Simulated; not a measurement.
Crystal: CuO (Tenorite).

```xyz
4
Lattice="2.3447 -1.7134 0.0000 2.3447 1.7134 0.0000 -0.8606 0.0000 5.0594" Properties=species:S:1:pos:R:3 pbc="T T T"
Cu    0.7420   -0.8457    2.5297
Cu    1.1723    0.8457    0.0000
O     1.6421    0.2841    3.8133
O     2.0724   -0.2841    1.2836
```

| Item | Value |
| --- | --- |
| Program | unnamed code |
| Task | single point |
| Functional | PBE |
| Potentials or basis | all-electron LAPW, scalar-relativistic |
| Cutoff | 461 eV (chosen from the basis error) |
| Basis error allowed | 0.001 eV/atom |
| k mesh | 10 × 10 × 5 |
| Occupations | fermi-dirac, width 0.05 eV |
| Spin | no spin polarisation |

On this cell: pressure 5.7 GPa; largest force 0.760 eV/Å; band gap on the k mesh none (metal or under the smearing width).

The same run follows on a disturbed copy (atoms moved at random, drawn with an rms of 0.05 Å):

```xyz
4
Lattice="2.3447 -1.7134 0.0000 2.3447 1.7134 0.0000 -0.8606 0.0000 5.0594" Properties=species:S:1:pos:R:3 pbc="T T T"
Cu    0.7361   -0.8836    2.5056
Cu    1.2041    0.8387   -0.0138
O     1.6374    0.3040    3.8502
O     2.1001   -0.2780    1.3060
```

Question: What changes?

Answer: The energy (extrapolated to zero smearing) moves by +19.5 meV/atom; pressure 6.5 GPa; largest force 1.579 eV/Å; band gap on the k mesh none (metal or under the smearing width).

Forces on the atoms (eV/Å):
```
Cu  -0.212  0.227  0.879
Cu  -1.121  0.521  0.812
O    0.908 -0.749 -1.053
O    0.426  0.001 -0.638
```

Stress tensor (GPa, compression positive):
```
 6.99 -0.01 -2.80
-0.01  6.79  0.73
-2.80  0.73  5.75
```

Caveats: the run has no spin polarisation; semilocal functionals often make such compounds metallic where correlation or magnetic order opens a gap, which also shifts bond lengths.

Cost: of two timed runs behind this (PBE single point; inputs of 4 atoms), the shorter needed 87 s of wall time and the longer 3.2 min, on 2 threads of Arm Neoverse V2. Launch command: `dft run input.yaml --threads 2 --pin off --max-ram 6144MiB --backend cpu --events-out ev --progress --plain --runs-dir out`. The hosts were shared with other jobs. The program was a development build.
